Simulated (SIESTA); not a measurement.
Crystal: TlI.

```
CELL_PARAMETERS angstrom
4.19800 0.00000 0.00000
0.00000 4.19800 0.00000
0.00000 0.00000 4.19800
ATOMIC_POSITIONS crystal
Tl 0.00000 0.00000 0.00000
I 0.50000 0.50000 0.50000
```

Base run:

```yaml
Program: SIESTA 5.4.2
Functional: LDA
Potentials_or_basis: PseudoDojo 0.4 standard (LDA files)
Basis: DZP (energy shift 0.003 Ry; two zetas on semicore shells)
Grid_cutoff: 500 Ry
Energy_shift: 0.003 Ry
k_mesh: 6 × 6 × 6
Occupations: fermi-dirac, width 0.05 eV
Spin: no spin polarisation
```

Its results: band gap on the k mesh 1.47 eV, indirect (least direct gap 1.89 eV); pressure -2.1 GPa.

Problem. The run is repeated on the same cell with these changes: functional from LDA to BLYP; potentials or basis from PseudoDojo 0.4 standard (LDA files) to PseudoDojo 0.4 standard (PBE files). What comes out?

Solution. Band gap on the k mesh 1.68 eV, indirect (least direct gap 2.14 eV); pressure 3.6 GPa.

Caveats: spin-orbit coupling is left out, which as a rule narrows the gap of such compounds by several tenths of an eV; the basis of atomic orbitals isn't converged, which shifts pressures, moduli and gaps; the potentials were made for another functional, which shifts forces and pressure (some runs).

Not every run made on this cell is shown here.

Wall-clock times with 2 atoms in the input: LDA band structure, 25 s on one thread of Intel Xeon 6975P-C (Granite Rapids); BLYP band structure, 30 s on one thread of Arm Neoverse V2. Launch command: `siesta TlI.fdf > TlI.out 2>&1`. This isn't a like-for-like benchmark. The hosts were shared with other jobs, which can slow a run.
